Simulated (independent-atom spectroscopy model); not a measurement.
Model calculation of the refractive index n = 1 − δ + i β from Henke atomic scattering factors, independent atoms; the tables cover 30 eV to 30 keV.

The intended calculation: Rb₂PtC₂, density 4.967 g/cm³, photon energy 2984.3 eV.

Q: This was typed. What does the program do?

```yaml
formula: Rb2PtC2
density: 4.967   # g/cm3
photon_energy: 100000   # eV
```

A: It refuses the input: photon energy outside the tables. The typed 100000 eV is above 30 keV. The sound input gives δ = 8.774e-05 and β = 2.743e-05.
